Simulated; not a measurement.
Input of a run:

input.yaml

```yaml
crystal:
  lattice:
    - [5.1487, 0.0, 0.0]
    - [0.0, 5.2023, 0.0]
    - [-0.8477618041, 0.0, 5.2551587544]
  atoms:
    - { symbol: Zr, position: [0.2762, 0.4603, 0.709] }
    - { symbol: Zr, position: [0.7238, 0.9603, 0.791] }
    - { symbol: Zr, position: [0.7238, 0.5397, 0.291] }
    - { symbol: Zr, position: [0.2762, 0.0397, 0.209] }
    - { symbol: O, position: [0.0694, 0.1685, 0.8463] }
    - { symbol: O, position: [0.9306, 0.6685, 0.6537] }
    - { symbol: O, position: [0.9306, 0.8315, 0.1537] }
    - { symbol: O, position: [0.0694, 0.3315, 0.3463] }
    - { symbol: O, position: [0.449, 0.7441, 0.9792] }
    - { symbol: O, position: [0.551, 0.2441, 0.5208] }
    - { symbol: O, position: [0.551, 0.2559, 0.0208] }
    - { symbol: O, position: [0.449, 0.7559, 0.4792] }
hamiltonian:
  xc: pbesol
  pseudopotentials: { kind: paw_fr }
magnetization:
  noncollinear: true
  spin_orbit: true
kpoints:
  mp_grid: { grid: [5, 5, 5] }
  band_path:
    path:
      - [[0.0, 0.0, 0.0], [0.0, 0.0, 0.5], [-0.433986103, 0.0, 0.5714582014], [-0.5, 0.0, 0.5], [-0.5, 0.5, 0.5], [-0.566013897, 0.5, 0.4285417986], [-0.5, 0.5, 0.0], [-0.5, 0.0, 0.0], [-0.566013897, 0.0, 0.4285417986]]
      - [[-0.433986103, 0.5, 0.5714582014], [0.0, 0.5, 0.5], [0.0, 0.5, 0.0]]
      - [[0.0, 0.0, 0.5], [0.0, 0.5, 0.5]]
    npoints: 10
scf:
  occupations: { method: fermi_dirac, width: 0.05 }
  n_extra_bands: 30
output:
  forces: true
  stress: true
  eigenvalues: true
  fatbands: false
```

Potentials or basis: built-in PAW.

Run with:

```bash
$ dft run input.yaml --threads 4 --pin off --max-ram 11264MiB --backend cpu --events-out ev --progress --plain --runs-dir out
```

Problem. Predict the pressure.

Solution. -1.8 GPa.

Problem. Estimate the largest force.

Solution. 0.155 eV/Å.

Stress tensor (GPa, compression positive):
```
-1.93  0.00 -0.71
 0.00 -1.40  0.00
-0.71  0.00 -2.07
```

Caveat: the pressure holds a Pulay correction of +0.7 GPa for the finite cutoff; the PAW data sets come from PBE, with cores solved anew for the run's functional, which leaves a small shift of forces and pressure.

**Experimental background.**

“The Role of Oxygen Vacancies in Phase Transition and the Optical Absorption Properties within Nanocrystalline ZrO2”, 2024, pmc:11173411 quotes, for a bulk crystal of ZrO2: band gap 5.83 eV (direct).

A measured gap of ZrO2 is 5.83 eV (direct; quoted in “The Role of Oxygen Vacancies in Phase Transition and the Optical Absorption Properties within Nanocrystalline ZrO2”, 2024, pmc:11173411); the calculated 3.60 eV misses it by -2.23 eV. The value is that of PBEsol, without temperature or zero-point motion. Semilocal functionals fall short of measured gaps as a rule.

The PBEsol band structure with spin-orbit coupling behind this (12 atoms in its input) took 2.5 min on 4 threads of Arm Neoverse V2, with a peak memory of 2.5 GiB. The host was shared, so the time is rough. The program was a development build.
